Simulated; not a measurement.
Al$_{3}$Ru$_{2}$: what the smearing entropy tells about the Fermi level

Method: DFT PBE, scalar-relativistic, plane waves, PAW.

```
CELL_PARAMETERS angstrom
-1.53890 1.53890 7.14310
1.53890 -1.53890 7.14310
1.53890 1.53890 -7.14310
ATOMIC_POSITIONS crystal
Al 0.00000 0.00000 0.00000
Al 0.80618 0.80618 0.00000
Al 0.19382 0.19382 0.00000
Ru 0.60587 0.60587 0.00000
Ru 0.39413 0.39413 0.00000
```

* plane-wave cutoff: 420 eV
* Γ-centred k-mesh: 16×16×16
* spin treatment: unpolarised

The same metal under several smearings of width σ, on one mesh. F is the free energy, TS the smearing's entropy term for the cell of 5 atoms, and E = F + TS. Gaussian occupations are ½ erfc[(ε − μ)/σ], and N counts both spins.

| rule | σ (eV) | F − F(narrowest) (meV/atom) | TS (meV/cell) |
| --- | --- | --- | --- |
| Fermi–Dirac | 0.1 | -4.287 | 46.225 |
| Gaussian | 0.02 | 0.000 | 0.345 |
| Gaussian | 0.1 | -0.660 | 6.119 |
| Gaussian | 0.2 | -2.473 | 24.864 |
| Gaussian | 0.3 | -5.786 | 62.991 |

**Question.** For a density of states N (both spins) that is flat over the smeared range, TS = Nσ²/2 (Gaussian) and (π²/3)Nσ² (Fermi–Dirac). What N does each run give?

**Answer.**
```
       rule  σ (eV) N (states/eV a cell)
Fermi–Dirac     0.1                  1.41
   Gaussian    0.02                  1.73
   Gaussian     0.1                  1.22
   Gaussian     0.2                  1.24
   Gaussian     0.3                  1.40
```

Equal entropy needs σ_Gauss = π√(2/3) σ_FD = 2.57 σ_FD, so a Fermi–Dirac width acts like a Gaussian one 2.57 times as large. At moderate widths N lies between 1.22 and 1.41. The drift shows structure in the density of states within the smeared window (a rise with width points to a dip at the Fermi level, a fall to a peak or a steep flank), or a mesh too coarse for the narrower widths. At the narrowest widths only the few mesh levels within σ of μ count, so N can scatter there.

**Question.** To second order F = E0 − TS/2 and E = E0 + TS/2. How well does E0 = (E + F)/2 undo the smearing?

**Answer.**
```
       rule  σ (eV) F − E0(narrowest) (meV/atom) (E + F)/2 − E0(narrowest) (meV/atom)
Fermi–Dirac     0.1                         -4.32                                  0.30
   Gaussian    0.02                         -0.03                                  0.00
   Gaussian     0.1                         -0.69                                 -0.08
   Gaussian     0.2                         -2.51                                 -0.02
   Gaussian     0.3                         -5.82                                  0.48
```

At Gaussian 0.3 eV the free energy is off by -5.82 meV/atom and the mean by 0.48. What remains is of order σ⁴ plus the mesh error of the narrowest run, which is no exact reference. Forces and stress are derivatives of F, not of E0, so they keep the σ² error.

8 further runs of this set aren't shown.

Apart from the narrowest run, the Gaussian entropies give a state density that rises with width, from 1.22 to 1.40 states/eV a cell. This suggests a shallow dip around the Fermi level. The positive residual of the mean energy at 0.3 eV fits this picture, since a density of states curving upwards gives a fourth-order term of that sign. The value of 1.73 at 0.02 eV breaks the trend and is no evidence of a sharp peak.

The density is modest for a cell with two Ru atoms. The probable reason is hybridisation of Ru d with Al s and p states, which moves weight into bonding and antibonding bands and leaves a pseudogap between them, as in many aluminium-rich transition-metal compounds. The dip cannot become a true gap here: the primitive cell holds an odd number of valence electrons, so spin-degenerate bands cannot all be filled or empty. Entropy alone doesn't reveal the orbital character of the states at the Fermi level.

Timing: 5 timed runs behind this (PBE single point; inputs of 5 atoms) took 22 to 36 s of wall time each (median 23 s), on one thread of Arm Neoverse V1 or Intel Xeon at 2.7 GHz. Launch command: `dft run input.yaml --threads 1 --pin off --max-ram 2560MiB --backend cpu --events-out ev --progress --plain --runs-dir out`. The hosts were shared, and the program was a development build.
